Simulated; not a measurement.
Se:

```
CELL_PARAMETERS angstrom
4.36620 0.00000 0.00000
-2.18310 3.78124 0.00000
0.00000 0.00000 4.95360
ATOMIC_POSITIONS crystal
Se 0.77460 0.77460 0.00000
Se 0.00000 0.22540 0.66667
Se 0.22540 0.00000 0.33333
```

Base run:

```yaml
Program: an electronic-structure code
Functional: PBEsol
Potentials_or_basis: all-electron LAPW, scalar-relativistic
Cutoff: 299 eV (chosen from the basis error)
Basis_error_allowed: 0.002 eV/atom
k_mesh: 7 × 7 × 6
Occupations: fermi-dirac, width 0.05 eV
Spin: no spin polarisation
```

Its results: band gap on the k mesh 1.14 eV, indirect (least direct gap 1.45 eV); pressure 0.2 GPa; largest force 0.283 eV/Å.

**Question.** After a change of settings the same cell gave: band gap on the k mesh 1.47 eV, indirect (least direct gap 1.72 eV); pressure 1.4 GPa; largest force 0.057 eV/Å. Which change was it?
A. basis error allowed from 0.002 eV/atom to 0.001 eV/atom
B. functional from PBEsol to r2SCAN
C. functional from PBEsol to LDA

**Answer.** B.

r2SCAN gives the wider gap, since meta-GGAs in the generalised Kohn-Sham scheme recover part of the derivative discontinuity.

Caveats: the mesh misses the band edges, which the band path finds closer together.

Wall times with 3 atoms in the input: PBEsol single point, 34 s; LDA band structure, 50 s; PBEsol band structure, 55 s; r2SCAN band structure, 62 s. They ran on 2 threads of AMD EPYC 7R43 (Zen 3). Each time covers all that its run computed. The hosts were shared with other jobs. The program was a development build.
